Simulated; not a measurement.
# NaGdO2: single run

input.yaml:

```yaml
crystal:
  lattice:
    - [-2.34795868, 2.34795868, 5.2992924]
    - [2.34795868, -2.34795868, 5.2992924]
    - [2.34795868, 2.34795868, -5.2992924]
  atoms:
    - { symbol: O, position: [0.219, 0.219, 0.0] }
    - { symbol: O, position: [0.969, 0.469, 0.5] }
    - { symbol: O, position: [0.531, 0.031, 0.5] }
    - { symbol: O, position: [0.781, 0.781, 0.0] }
    - { symbol: Gd, position: [0.0, 0.0, 0.0], spin: -6.8 }
    - { symbol: Gd, position: [0.75, 0.25, 0.5], spin: 6.8 }
    - { symbol: Na, position: [0.5, 0.5, 0.0] }
    - { symbol: Na, position: [0.25, 0.75, 0.5] }
kpoints:
  mp_grid: { grid: [5, 5, 5], shift: [0, 0, 0] }
  KSPACING: 400
magnetization:
  spin_polarized: true
scf:
  occupations: { method: fermi_dirac, width: 0.0679 }
  max_iter: 50
hamiltonian:
  pseudopotentials: { kind: paw }
  xc: pbe
  hubbard: { projectors: atomic, sites: [{ species: Gd, l: f, u_eff: 3.07 }] }
basis:
  ecutwfc: 420
output:
  forces: true
  stress: true
  eigenvalues: true
```

The command:

```bash
dft run input.yaml --threads 1 --pin off --max-ram 2560MiB --backend cpu --events-out ev --progress --plain --runs-dir out
```

Origin of the cell: a database entry, scaled a little.

Output:

```
Error: YAML parse error: error: line 17 column 3: unknown field `KSPACING`, expected one of mp_grid, list, band_path, initial_grid, further_shifts
  --> <input>:17:3
   |
15 | kpoints:
16 |   mp_grid: { grid: [5, 5, 5], shift: [0, 0, 0] }
17 |   KSPACING: 400
   |   ^ unknown field `KSPACING`, expected one of mp_grid, list, band_path, initial_grid, further_shifts
18 | magnetization:
19 |   spin_polarized: true
   |
```

What went wrong?

It holds a keyword of another program: `kpoints.KSPACING` typed as 400. The input was rejected before any iteration.

The run behind this (8 atoms in its input) lasted 0.02 s of wall time on one thread of Intel Xeon 6975P-C (Granite Rapids). The host was shared with other jobs. The program was a development build.
